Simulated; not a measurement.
# Equation of state of SnP₃

A database entry relaxed whole under r2SCAN (R-3m):

```yaml
crystal:
  lattice:
    - [3.69977, 2.13607, 3.58884]
    - [-3.69977, 2.13607, 3.58884]
    - [0.00000, -4.27213, 3.58884]
  atoms:
    - { symbol: Sn, position: [0.25406, 0.25406, 0.25406] }
    - { symbol: Sn, position: [0.74594, 0.74594, 0.74594] }
    - { symbol: P, position: [0.79851, 0.25850, 0.79851] }
    - { symbol: P, position: [0.79851, 0.79851, 0.25850] }
    - { symbol: P, position: [0.25850, 0.79851, 0.79851] }
    - { symbol: P, position: [0.20149, 0.74150, 0.20149] }
    - { symbol: P, position: [0.74150, 0.20149, 0.20149] }
    - { symbol: P, position: [0.20149, 0.20149, 0.74150] }
```

The cell was scaled uniformly, its shape held, and the atoms relaxed at each volume with plane-wave PAW DFT (r2SCAN, 500 eV, 6×6×6 Γ-centred mesh, fermi-dirac occupations of width 0.100 eV; no spin, no spin-orbit coupling). One row is withheld.

| volume (Å³/atom) | energy over the lowest (meV/atom) | pressure (GPa) |
| --- | --- | --- |
| 19.996 | 14.4 | 3.83 |
| 20.421 | ? | ? |
| 20.846 | 1.4 | 1.14 |
| 21.272 | 0.0 | -0.01 |
| 21.697 | 1.4 | -1.01 |
| 22.123 | 5.4 | -1.92 |
| 22.548 | 11.7 | -2.70 |

Fit the pressures of the other rows to the third-order Birch-Murnaghan form.

With f = [(V₀/V)^(2/3) − 1]/2 and P = 3B₀f(1 + 2f)^(5/2)[1 + 3(B₀′ − 4)f/2], least squares gives V₀ = 21.27 Å³ an atom, B₀ = 53.4 GPa and B₀′ = 4.8; the rows miss the fit by less than 0.01 GPa. The slope of the energies differs from these pressures by 0.06 GPa, since they are taken to zero smearing while pressures follow the free energy.

What does the withheld row hold?

The fit gives 2.40 GPa at 20.421 Å³; the run gave 2.41 GPa and 6.1 meV an atom.

Caveats: the shape of the cell was held, so B₀ is an upper bound where the axes differ in stiffness; 0 K, fixed nuclei; the symmetry was kept, and this need not be the phase that is stable at 0 K; one mesh for all volumes; pressure is positive in compression.

Time and hardware: 8 timed runs behind this (inputs of 8 atoms) took 14 to 27 s of wall time each (median 20 s), on 2 threads of AMD EPYC 9R45 (Zen 5). Launch command: `dft run input.yaml --threads 2 --pin off --max-ram 5632MiB --backend cpu --events-out ev --progress --plain --runs-dir out`. The hosts were shared, so the times are rough. The program was a development build.
